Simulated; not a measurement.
A run of the program is set up as follows.

Contents of input.yaml:

```yaml
crystal:
  lattice:
    - [2.8795009639, 0.0, 0.0]
    - [0.039072758, 2.8792794796, 0.0]
    - [0.0174953863, 0.0172449008, 5.1763391994]
  atoms:
    - { symbol: Cu, position: [0.0, 0.5, 0.0] }
    - { symbol: Cu, position: [0.5, 0.0, 0.5] }
    - { symbol: O, position: [0.99842397, 0.00167178, 0.7498871] }
    - { symbol: O, position: [0.00157603, 0.99832822, 0.2501129] }
hamiltonian:
  xc: pbesol
  pseudopotentials: { kind: paw }
kpoints:
  mp_grid: { grid: [8, 8, 6] }
scf:
  occupations: { method: fermi_dirac, width: 0.05 }
output:
  forces: true
  stress: true
elastic:
  mode: relaxed_ion
  stencil: two_point
```

Potentials or basis: built-in PAW.

Command:

```sh
$ dft run input.yaml --threads 2 --pin off --max-ram 5632MiB --backend cpu --events-out ev --progress --plain --runs-dir out
```

Task: What does it give for the Voigt bulk modulus?

Result: 165 GPa.

Task: Estimate the pressure.

Result: -2.1 GPa.

Stress tensor (GPa, compression positive):
```
-0.87 -0.09 -0.06
-0.09 -0.87 -0.06
-0.06 -0.06 -4.47
```

Caveat: elastic constants of metals need much finer meshes, so these are rough; the pressure holds a Pulay correction of +0.7 GPa for the finite cutoff; the run has no spin polarisation; the PAW data sets come from PBE, with cores solved anew for the run's functional, which leaves a small shift of forces and pressure.

A run of the PBEsol elastic-constant calculation behind this (4 atoms in its input) took 6.1 min on 2 threads of Arm Neoverse V1, with a peak memory of 0.56 GiB. The host was shared with other jobs. The program was a development build.
